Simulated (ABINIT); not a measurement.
The system is Ir.

```
Ir
1.0
     0.00000    1.91560    1.91560
     1.91560    0.00000    1.91560
     1.91560    1.91560    0.00000
Ir
1
Direct
  0.00000 0.00000 0.00000
```

Base run:

| Quantity | Value |
| --- | --- |
| Program | ABINIT 10.8.3 (patched build) |
| Functional | BLYP |
| Potentials or basis | JTH PAW PBE v2.0 |
| Cutoff | 463 eV |
| k mesh | 12 × 12 × 12 |
| Occupations | fermi-dirac, width 0.05 eV |
| Spin | spin-orbit coupling, no magnetisation |

Its results: band gap on the k mesh none (metal or under the smearing width); pressure 31.3 GPa.

Task: The run is repeated on the same cell with these changes: functional from BLYP to HCTH407; cutoff from 463 eV to 435 eV; fine-grid cutoff from 925.187 eV to 870.764 eV. What comes out?

Result: Band gap on the k mesh none (metal or under the smearing width); pressure -1.9 GPa.

Caveats: the PAW data sets were made with another functional, which shifts forces and pressure a little; the pressure on the cell as given is tens of GPa (some runs).

Not every run made on this cell is shown here.

Wall times: HCTH407 band structure with spin-orbit coupling, 67 s on one thread of Arm Neoverse V2; BLYP band structure with spin-orbit coupling, 95 s on one thread of Arm Neoverse V1. Launch command: `abinit run.abi > log 2>&1`. Each time covers all that its run computed. The hosts were shared with other jobs, which can slow a run.
